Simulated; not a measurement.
# Stress against strain in TiPbO₃

```yaml
crystal:
  lattice:
    - [3.89920, 0.00000, 0.00000]
    - [0.00000, 3.89920, 0.00000]
    - [0.00000, 0.00000, 4.14990]
  atoms:
    - { symbol: Ti, position: [0.50000, 0.50000, 0.53820] }
    - { symbol: Pb, position: [0.00000, 0.00000, 0.00000] }
    - { symbol: O, position: [0.50000, 0.50000, 0.11300] }
    - { symbol: O, position: [0.50000, 0.00000, 0.61500] }
    - { symbol: O, position: [0.00000, 0.50000, 0.61500] }
```

Atom numbers follow the list: Ti1, Pb2, O3, O4, O5.

The conventional cell has a = 3.899 Å, b = 3.899 Å, c = 4.150 Å, α = 90.00°, β = 90.00°, γ = 90.00°. Ti (atom 1) has 5 O at 1.76 to 1.98 Å as nearest neighbours. Around Pb (atom 2) lie 8 O at 2.52 to 2.80 Å. O (atom 3) is surrounded by 1 Ti at 1.76 Å. Around O (atom 4) lie 2 Ti at 1.98 Å.

The cell is a measured one (Crystallography Open Database entry 2107521); the temperature and pressure of the measurement aren't taken into account, and nothing was relaxed.

Spin–orbit coupling is left out, though it moves levels of the heavy atoms by tenths of an eV or more.

All numbers below come from DFT, PBEsol, all-electron LAPW, scalar-relativistic.

Settings: a Γ-centred 9×9×8 k mesh, Fermi–Dirac smearing of 0.03 eV, basis error target 0.5 meV/atom, no spin polarisation.

The strain is applied along the Cartesian axes of the cell as listed (γ is the engineering shear, twice εxy = εyz = εzx). Fractional coordinates are held (clamped ions).

σ is the change of stress from the unstrained cell, whose pressure is -1.01 GPa (positive in compression); in σ tension is positive, so slopes are stress–strain coefficients at that pressure.

Only quantities that a quadratic follows smoothly over the whole series are listed; rougher ones are left out.

```tsv
γ	σxy (GPa)	σyz (GPa)
-0.0300	-2.99	-2.55
-0.0100	-0.99	-0.85
0.0000	0.00	0.00
0.0100	0.98	0.84
0.0200	1.96	1.68
0.0300	2.94	2.51
```

(1) Fit the series and read off the stiffness at zero strain.

(2) One run, at γ = -0.0200, is withheld. Predict its row.

## Answers

(1) Least-squares fits y = p0 + p1 x + p2 x² to the rows give σxy (GPa): p1 = 98.8, p2 = -26; σyz (GPa): p1 = 84.4, p2 = -20.

(2) The fits give -1.99, -1.70; the run gave -1.99, -1.70.

Run times: 7 timed runs behind this (inputs of 5 atoms) took 5.5 to 11 min of wall time each (median 7.2 min), on 2 threads of Arm Neoverse V2 or Intel Xeon Platinum 8488C (Sapphire Rapids). Launch command: `dft run input.yaml --threads 2 --pin off --max-ram 8192MiB --backend cpu --events-out ev --progress --plain --runs-dir out`. The hosts were shared, and the program was a development build.
